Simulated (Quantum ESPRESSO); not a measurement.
The system is ScF3.

```xyz
4
Lattice="4.0125 0.0000 0.0000 0.0000 4.0125 0.0000 0.0000 0.0000 4.0125" Properties=species:S:1:pos:R:3 pbc="T T T"
Sc    0.0000    0.0000    0.0000
F     0.0000    0.0000    2.0062
F     0.0000    2.0062    0.0000
F     2.0062    0.0000    0.0000
```

Base run:

| Property | Result |
| --- | --- |
| Program | Quantum ESPRESSO 7.5 |
| Functional | PBEsol |
| Potentials or basis | PseudoDojo 0.4.1 SR PBEsol standard |
| Cutoff | 1143 eV |
| Density cutoff | 4572 eV |
| k mesh | 4 × 4 × 4 |
| Occupations | fixed |
| Spin | no spin polarisation |

Its results: band gap on the k mesh, mean-field level 6.31 eV, indirect (least direct gap 6.86 eV).

Task: The run is repeated on the same cell with these changes: functional from PBEsol to LDA; potentials or basis from PseudoDojo 0.4.1 SR PBEsol standard to PseudoDojo 0.4.1 SR LDA standard. What comes out?

Result: Band gap on the k mesh, mean-field level 6.24 eV, indirect (least direct gap 6.79 eV).

A k mesh can miss the band edges.

Not every run made on this cell is shown here.

Wall time of the runs with 4 atoms in the input: LDA single point, 98 s on one thread of AMD EPYC 7R43 (Zen 3); PBEsol single point, 3.9 min on one thread of Intel Xeon at 2.5 GHz (Skylake/Cascade Lake). Each time covers all that its run computed. The hosts were shared with other jobs, which can slow a run.
